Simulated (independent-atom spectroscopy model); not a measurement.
# Rb3As: spectra and optical constants from atomic data

Aim: from the formula and density of Rb3As, work out its electron mean free paths, its attenuation of X-rays, its X-ray refractive index and its fluorescence spectrum.

The COD entry's cell or inner coordinates are ideal or old and differ from later refinements, so a difference from it is no clean test against experiment.

Method: independent atoms, textbook formulas over atomic cross sections; no chemical shifts or fine structure; level and line energies, yields and scattering factors come from tables; computed with independent-atom spectroscopy model, version 2.

## (1) Composition and density

```
formula          : Rb3As
density          : 3.233 g/cm³ (from a measured cell)
molar mass       : 331.32 g/mol
atoms per volume : 23.5 per nm³
```

| element | atoms (%) | mass (%) |
| --- | --- | --- |
| Rb | 75.0 | 77.4 |
| As | 25.0 | 22.6 |

## (2) Electron mean free paths

Model: electron mean free paths: inelastic by TPP-2M with the stated gap parameter, elastic and transport from Dirac partial-wave cross sections of free atoms, attenuation length as the inelastic path times 1 - 0.738 albedo.

Settings:

```json
{
  "elements": ["Rb", "As"],
  "counts": [3, 1],
  "density": 3.233,
  "electron_energy": [300.0, 500.0, 648.0, 700.0, 2000.0, 3000.0, 3010.0, 8000.0],
  "valence_electrons": 8,
  "tpp_gap_parameter": 0.0
}
```

Units: density in g/cm³, electron_energy in eV, tpp_gap_parameter in eV.

The script writes no log. Its result record:

```text
status: converged
inelastic [nm]: [1.4355, 2.0681, 2.5096, 2.6607, 6.085, 8.4796, 8.5029, 19.309]
elastic [nm]: [0.94921, 1.2447, 1.4321, 1.4931, 2.7374, 3.5113, 3.5188, 6.7135]
transport [nm]: [3.2082, 4.9132, 6.4284, 6.9639, 25.914, 45.864, 46.09, 201.88]
albedo: [0.30913, 0.29623, 0.28078, 0.27645, 0.19016, 0.15604, 0.15575, 0.087295]
attenuation_length [nm]: [1.108, 1.6159, 1.9896, 2.1179, 5.2311, 7.5031, 7.5255, 18.065]
plasmon_energy [eV]: 8.0462
```

| energy (eV) | inelastic (nm) | elastic (nm) | transport (nm) | 3 × attenuation length (nm) |
| --- | --- | --- | --- | --- |
| 300.0 | 1.44 | 0.949 | 3.21 | 3.32 |
| 500.0 | 2.07 | 1.24 | 4.91 | 4.85 |
| 648.0 | 2.51 | 1.43 | 6.43 | 5.97 |
| 700.0 | 2.66 | 1.49 | 6.96 | 6.35 |
| 2000 | 6.09 | 2.74 | 25.9 | 15.7 |
| 3000 | 8.48 | 3.51 | 45.9 | 22.5 |
| 3010 | 8.50 | 3.52 | 46.1 | 22.6 |
| 8000 | 19.3 | 6.71 | 202 | 54.2 |

## (3) Mass attenuation

Model: mass attenuation by the mixture rule over the Elam, Ravel and Sieber tables (photoabsorption, coherent and incoherent scattering); narrow-beam half-value layer.

Settings:

```json
{
  "elements": ["Rb", "As"],
  "counts": [3, 1],
  "density": 3.233,
  "photon_energy": [3.22, 15, 17.48, 20, 50, 65.0, 80, 122.1, 488.0, 661.7]
}
```

Units: density in g/cm³, photon_energy in keV.

The script writes no log. Its result record:

```text
status: converged
mass_attenuation [cm^2/g]: [1111.0, 37.057, 80.375, 56.598, 4.6284, 2.2547, 1.2972, 0.46546, 0.084603, 0.071072]
half_value_layer [mm]: [0.0019298, 0.057857, 0.026675, 0.037881, 0.46322, 0.95088, 1.6527, 4.6061, 25.342, 30.166]
photo_share [%]: [99.604, 96.627, 98.702, 98.427, 93.081, 88.926, 83.793, 66.252, 6.822, 3.8204]
coherent_share [%]: [0.3934, 3.1411, 1.1828, 1.4, 4.3061, 5.6657, 6.8862, 9.0835, 3.5756, 2.336]
incoherent_share [%]: [0.0024517, 0.23215, 0.1151, 0.173, 2.613, 5.4083, 9.3204, 24.664, 89.602, 93.844]
```

Linear coefficient and transmission through 1 mm:

| energy (keV) | μ/ρ (cm²/g) | μ (1/cm) | half-value layer (mm) | through 1 mm |
| --- | --- | --- | --- | --- |
| 3.220 | 1110 | 3590 | 0.00193 | < 1e-13 |
| 15.00 | 37.1 | 120 | 0.0579 | 6.3e-06 |
| 17.48 | 80.4 | 260 | 0.0267 | 5.2e-12 |
| 20.00 | 56.6 | 183 | 0.0379 | 1.1e-08 |
| 50.00 | 4.63 | 15.0 | 0.463 | 0.22 |
| 65.00 | 2.25 | 7.29 | 0.951 | 0.48 |
| 80.00 | 1.30 | 4.19 | 1.65 | 0.66 |
| 122.1 | 0.465 | 1.50 | 4.61 | 0.86 |
| 488.0 | 0.0846 | 0.274 | 25.3 | 0.97 |
| 661.7 | 0.0711 | 0.230 | 30.2 | 0.98 |

## (4) δ and β against photon energy

Model: refractive index n = 1 - delta + i beta from Henke atomic scattering factors, independent atoms (rough under about 100 eV); 1/e length of the intensity, critical angle sqrt(2 delta) where beta is under 0.3 delta.

Settings:

```json
{
  "elements": ["Rb", "As"],
  "counts": [3, 1],
  "density": 3.233,
  "photon_energy": [97.7, 524.9, 656.0, 676.8, 2120.0, 2984.3, 4780.0, 5414.7, 8047.8, 17479.3]
}
```

Units: density in g/cm³, photon_energy in eV.

The script writes no log. Its result record:

```text
status: converged
delta: [0.0093671, 0.0015531, 0.0010489, 0.00098828, 0.00010825, 6.4329e-05, 2.5612e-05, 1.99e-05, 8.8652e-06, 1.8732e-06]
beta: [0.004538, 0.00072327, 0.00036448, 0.00032995, 4.7429e-05, 1.4431e-05, 2.5754e-06, 1.6183e-06, 3.6557e-07, 1.4574e-07]
attenuation_length [um]: [0.22254, 0.25988, 0.41265, 0.44182, 0.98124, 2.291, 8.0148, 11.26, 33.536, 38.731]
critical_angle [deg]: ["-", "-", "-", "-", "-", 0.64989, 0.41007, 0.36147, 0.24126, 0.1109]
electron_density [1/A^3]: 0.84609
```

The same by photon energy:

| energy (eV) | λ (nm) | δ | β | β/δ | 1/e length (μm) |
| --- | --- | --- | --- | --- | --- |
| 97.700 | 12.69 | 0.00937 | 0.00454 | 0.48 | 0.223 |
| 524.90 | 2.362 | 0.00155 | 7.23e-04 | 0.47 | 0.260 |
| 656.00 | 1.890 | 0.00105 | 3.64e-04 | 0.35 | 0.413 |
| 676.80 | 1.832 | 9.88e-04 | 3.30e-04 | 0.33 | 0.442 |
| 2120.0 | 0.5848 | 1.08e-04 | 4.74e-05 | 0.44 | 0.981 |
| 2984.3 | 0.4155 | 6.43e-05 | 1.44e-05 | 0.22 | 2.29 |
| 4780.0 | 0.2594 | 2.56e-05 | 2.58e-06 | 0.10 | 8.01 |
| 5414.7 | 0.2290 | 1.99e-05 | 1.62e-06 | 0.081 | 11.3 |
| 8047.8 | 0.1541 | 8.87e-06 | 3.66e-07 | 0.041 | 33.5 |
| 17479 | 0.07093 | 1.87e-06 | 1.46e-07 | 0.078 | 38.7 |

## (5) X-ray fluorescence of a thick sample

Model: primary fluorescence of a thick sample under monochromatic X-rays (Sherman equation, cascade cross sections of xraylib); no secondary enhancement or detector response; lines over 1 keV and 0.3 percent, close pairs merged; depth is the 1/e depth of the way in and out.

Settings:

```json
{
  "elements": ["Rb", "As"],
  "counts": [3, 1],
  "density": 3.233,
  "photon_energy": 15.0,
  "incidence_angle": 45,
  "take_off_angle": 45
}
```

Units: density in g/cm³, photon_energy in keV, incidence_angle in degrees, take_off_angle in degrees.

The script writes no log. Its result record:

```text
status: converged
line_element: ["As", "As", "As"]
line_name: ["Ka1+2", "Kb1+3", "Kb2"]
line_energy [keV]: [10.532, 11.724, 11.864]
line_intensity [% of strongest]: [100.0, 17.054, 0.64079]
line_depth [um]: [26.086, 30.402, 30.88]
```

Spectrum (XRF), without widths or background.

```
As Kα1+2 10.53       100 ################################
As Kβ1+3 11.72      17.1 #####
  As Kβ2 11.86     0.641
```
(% of the strongest)

## (6) Summary of results

```
                               quantity                value
             inelastic path at 700.0 eV              2.66 nm
               attenuation length there              2.12 nm
           free-electron plasmon energy              8.05 eV
half-value layer at 3.220 and 661.7 keV  0.00193 and 30.2 mm
                       δ, β at 17479 eV   1.87e-06, 1.46e-07
                 1/e length at 17479 eV              38.7 μm
                   critical angle there               0.111°
            strongest fluorescence line  As Kα1+2, 10.53 keV
                     depth of that line              26.1 μm
```

**Reading.** At 700.0 eV, 95 % of a signal at normal exit comes from the top 6.4 nm (three attenuation lengths). Above that the inelastic path grows about as energy to the power 0.81. With the gap parameter at zero the paths are too short if the compound is an insulator. Absorption leads at 122.1 keV and Compton scattering from 488.0 keV on. μ/ρ rises across an edge between 15 and 17.48 keV. The 1/e length at 17479 eV is 170 times that at 97.70 eV. In the fluorescence the strongest is As Kα1+2 at 10.53 keV; As gives 100 % of the summed signal with 25 % of the atoms. Rb shows nothing within the model's range and threshold. Bonding is absent from the model, so shifts and fine structure near edges are missing.
